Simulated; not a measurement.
A plane-wave DFT run (scalar-relativistic PAW potentials unless the input names others): input and command.

```yaml
crystal:
  lattice:
    - [2.12585, -5.8835, 0.0]
    - [2.12585, 5.8835, 0.0]
    - [0.0, 0.0, 4.177]
  atoms:
    - { symbol: Sn, position: [0.88, 0.12, 0.25] }
    - { symbol: Sn, position: [0.12, 0.88, 0.75] }
    - { symbol: S, position: [0.651, 0.349, 0.25] }
    - { symbol: S, position: [0.349, 0.651, 0.75] }
basis:
  ecutwfc: 420
kpoints:
  mp_grid: { grid: [8, 8, 8] }
hamiltonian:
  xc: lda
scf:
  occupations: { method: methfessel_paxton, width: 5.0 }
  max_iter: 100
output:
  forces: true
  eigenvalues: true
  stress: true
```

```bash
dft run input.yaml --threads 1 --pin off --max-ram 2560MiB --backend cpu --events-out ev --progress --plain --runs-dir out
```

Abridged log:
```
Basis set: ecut = 420 eV, 2049 PW (Γ)
Bands: 60, of which v1, the nominal top of the filled ones, is band 20 counted from 1 (19 counted from 0)
Symmetry: 8 space group operations
k-points: 105 of 512
SCF iter   1: F=—  HF=-13498.561102 eV  |F-HF|=—  |Δ(HF+E_count)|=         —  Δρ=2.12e-2  dr2=1.07e0  ethr=1.77e-3  ⟨swp⟩=9.2  Hψ=40826  notcnv=0
SCF iter   2: F=—  HF=-13498.335241 eV  |F-HF|=—  |Δ(HF+E_count)|=   2.26e-1  S|Δr|=    0.00e0  Δρ=9.76e-3  dr2=2.09e-1  ethr=1.77e-3  ⟨swp⟩=1.0  Hψ=7245  notcnv=0
SCF iter   3: F=—  HF=-13498.279932 eV  |F-HF|=—  |Δ(HF+E_count)|=   5.53e-2  S|Δr|=    0.00e0  Δρ=2.70e-3  dr2=1.23e-2  ethr=5.22e-4  ⟨swp⟩=1.0  Hψ=6300  notcnv=0
SCF iter   4: F=—  HF=-13498.276674 eV  |F-HF|=—  |Δ(HF+E_count)|=   3.26e-3  S|Δr|=    0.00e0  Δρ=4.41e-4  dr2=4.69e-4  ethr=3.08e-5  ⟨swp⟩=1.1  Hψ=6479  notcnv=0
SCF iter   5: F=—  HF=-13498.276603 eV  |F-HF|=—  |Δ(HF+E_count)|=   7.10e-5  S|Δr|=    0.00e0  Δρ=1.76e-4  dr2=8.95e-5  ethr=1.17e-6  ⟨swp⟩=2.3  Hψ=10562  notcnv=0
SCF iter   6: F=—  HF=-13498.276586 eV  |F-HF|=—  |Δ(HF+E_count)|=   1.66e-5  S|Δr|=    0.00e0  Δρ=5.40e-5  dr2=6.58e-6  ethr=2.24e-7  ⟨swp⟩=1.0  Hψ=6300  notcnv=0
SCF iter   7: F=—  HF=-13498.276585 eV  |F-HF|=—  |Δ(HF+E_count)|=   6.57e-7  S|Δr|=    0.00e0  Δρ=1.29e-5  dr2=3.24e-7  ethr=1.64e-8  ⟨swp⟩=1.0  Hψ=6401  notcnv=0
SCF iter   8: F=-13498.276585 eV  HF=-13498.276585 eV  |F-HF|=1.89e-8  |Δ(HF+E_count)|=   2.24e-8  S|Δr|=    0.00e0  Δρ=4.35e-6  dr2=3.79e-8  ethr=2.50e-10  ⟨swp⟩=11.2  Hψ=29397  notcnv=0
SCF 1 converged in 8 iterations: F = -13498.276585 eV  dr2 = 3.79e-8
SCF converged after 8 iterations
Stability not checked: this state was not tested for a lower state beside it, because cold or Methfessel-Paxton smearing, or corrected tetrahedra, fill the levels in a way that the test cannot read (fill_not_monotonic; see scf.lower_state_search)
Free energy (F): -13498.276585 eV
Harris-Foulkes:  -13498.276585 eV  (|F-HF|=1.89e-8)
Internal energy: -13497.916634 eV  (E = F + TS)
E sigma→0 (E₀):  -13498.186598 eV
Entropy (-TS):   -0.359951 eV (-89.988 meV/atom)
Fermi energy:    7.402328 eV
Step filling:    the computed levels leave a gap of 0.8151 eV = 0.2 smearing widths at the electron count; against every level under it full and every level over it empty, smearing changes F+E_penalty+E_count by +1478.428 meV and its σ→0 estimate by +1568.416 meV
--- Forces (eV/Å), atoms counted from 1 ---
  atom   1  Sn     0.00000000    -0.15977403     0.00000000
  atom   2  Sn     0.00000000     0.15977403     0.00000000
  atom   3  S      0.00000000     0.07186553     0.00000000
  atom   4  S      0.00000000    -0.07186553     0.00000000
--- Stress (GPa, compression-positive) ---
       -4.427099       0.000000       0.000000
        0.000000      -3.261675       0.000000
        0.000000       0.000000      -4.598640
  P = ⅓ Tr σ = -4.0958 GPa (-40.958 kbar)
```

Task: What should be changed?

Result: The fault is a smearing of electronvolts (scf.occupations: {"method": "gaussian", "width": 0.05} → {"method": "methfessel_paxton", "width": 5.0}, the first being the value of the sound run). Setting it back cures it. The run converged all the same, with an energy at zero smearing 353 meV/atom above the reference's, pressure -4.10 GPa, largest force 0.160 eV/Å, gap on the mesh 0.82 eV, so convergence alone doesn't show that an input is right. A reference run from the same start on usual settings converged with pressure -7.71 GPa, largest force 0.837 eV/Å, gap on the mesh 0.64 eV.

The run took 41 s on 1 thread of Intel(R) Xeon(R) Processor @ 2.70GHz, on a shared host, peak memory 0.71 GiB.